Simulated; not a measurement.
EuMg2Sb2:

```
Eu Sb Mg
1.0
     4.69500    0.00000    0.00000
    -2.34750    4.06599    0.00000
     0.00000    0.00000    7.72400
Eu Sb Mg
1 2 2
Direct
  0.00000 0.00000 0.00000
  0.33333 0.66667 0.25290
  0.66667 0.33333 0.74710
  0.66667 0.33333 0.36920
  0.33333 0.66667 0.63080
```

Base run:

- Program: an electronic-structure code
- Functional: r2SCAN
- Potentials or basis: built-in PAW
- Cutoff: 500 eV (not typed: the program's choice for these potentials)
- k mesh: 7 × 7 × 4
- Occupations: fermi-dirac, width 0.05 eV
- Spin: collinear spin, ferromagnetic start
- Starting moments: [7.0, 0.0, 0.0, 0.0, 0.0] μB

Its results: band gap on the k mesh 0.13 eV, indirect (least direct gap 0.34 eV); pressure 0.1 GPa; net moment 7.00 μB per cell; site moments Eu +6.92; Sb -0.03; Mg -0.01 μB; largest force 0.033 eV/Å.

Task: The run is repeated on the same cell with these changes: functional from r2SCAN to PBE; cutoff from 500 eV (not typed: the program's choice for these potentials) to 420 eV (not typed: the program's choice for these potentials). What comes out?

Result: Band gap on the k mesh none (metal or under the smearing width); pressure 0.4 GPa; net moment 7.00 μB per cell; site moments Eu +6.86; Sb -0.02; Mg -0.00 μB; largest force 0.132 eV/Å.

r2SCAN gives the wider gap, since meta-GGAs in the generalised Kohn-Sham scheme recover part of the derivative discontinuity.

Caveats: spin-orbit coupling is left out, which moves the levels of the heavy elements; a cell with one magnetic atom can't hold antiferromagnetic order, which such compounds often take; without U or exact exchange the f levels are misplaced, which can close gaps and shift moments and volumes; the magnetic or orbital state may not be the lowest (some runs); the k mesh misses the band edges, so the gap on the mesh is wider than the one along the path (some runs); the PAW data sets come from PBE, with cores solved anew for the run's functional, which leaves a small shift of forces and pressure (some runs).

Wall times with 5 atoms in the input: PBE band structure, 36 s; r2SCAN band structure, 96 s. They ran on 2 threads of Arm Neoverse V2. Launch command: `dft run input.yaml --threads 2 --pin off --max-ram 5632MiB --backend cpu --events-out ev --progress --plain --runs-dir out`. This isn't a like-for-like benchmark. The hosts were shared with other jobs. The program was a development build.
